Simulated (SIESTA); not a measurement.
**NdSb under changes of volume**

One of the cells (31.825 Å³/atom); the others are scaled copies at fixed shape and fractional positions:

```
CELL_PARAMETERS angstrom
0.00000 3.16900 3.16900
3.16900 0.00000 3.16900
3.16900 3.16900 0.00000
ATOMIC_POSITIONS crystal
Nd 0.00000 0.00000 0.00000
Sb 0.50000 0.50000 0.50000
```

* Program: SIESTA 5.4.2
* Functional: RPBE
* Potentials or basis: PseudoDojo 0.4 standard with PseudoDojo 3+ lanthanides (4f in the core) (PBE files)
* Basis: DZP (energy shift 0.002 Ry; radii capped at 9.5 bohr)
* Grid cutoff: 800 Ry
* Energy shift: 0.002 Ry
* k mesh: 7 × 7 × 7
* Occupations: fermi-dirac, width 0.05 eV
* Spin: collinear spin, ferromagnetic start
* Starting moments: [3.0, 0.0] μB

```tsv
volume (Å³/atom)	energy over the lowest point (meV/atom)	pressure (GPa)
29.915	80.94	7.9
30.552	53.33	6.1
31.188	?	?
31.825	16.86	3.2
32.461	6.71	1.9
33.098	1.26	0.8
33.734	0.00	-0.2
```

Problem. What does the run at 31.188 Å³/atom give?

Solution. Energy over the lowest point 32.19 meV/atom; pressure 4.6 GPa.

Worked out: A Birch-Murnaghan fit of order 3 (a polynomial in V^(-2/3)) to the other rows has its minimum at 33.62 Å³/atom with B0 = V·E''(V) = 51 GPa and B' = 4.6. It gives 32.21 meV/atom at 31.188 Å³/atom, against the run's 32.19, and -dE/dV = 4.6 GPa, against 4.6.

Energies are extrapolated to zero smearing.

Caveats: the magnetic or orbital state may not be the lowest; semicore shells carry a single zeta, which can move pressures by several GPa and volumes by a few percent; the potentials were made for another functional, which shifts forces and pressure; the basis of atomic orbitals isn't converged, which shifts pressures, moduli and gaps.

Cost: 7 timed runs behind this (RPBE single point; inputs of 2 atoms) needed 96 s to 2.1 min of wall time each (median 1.9 min), on one thread of Arm Neoverse V2. Launch command of the longest: `siesta < NdSb.fdf > NdSb.out 2>&1`. The hosts were shared with other jobs.
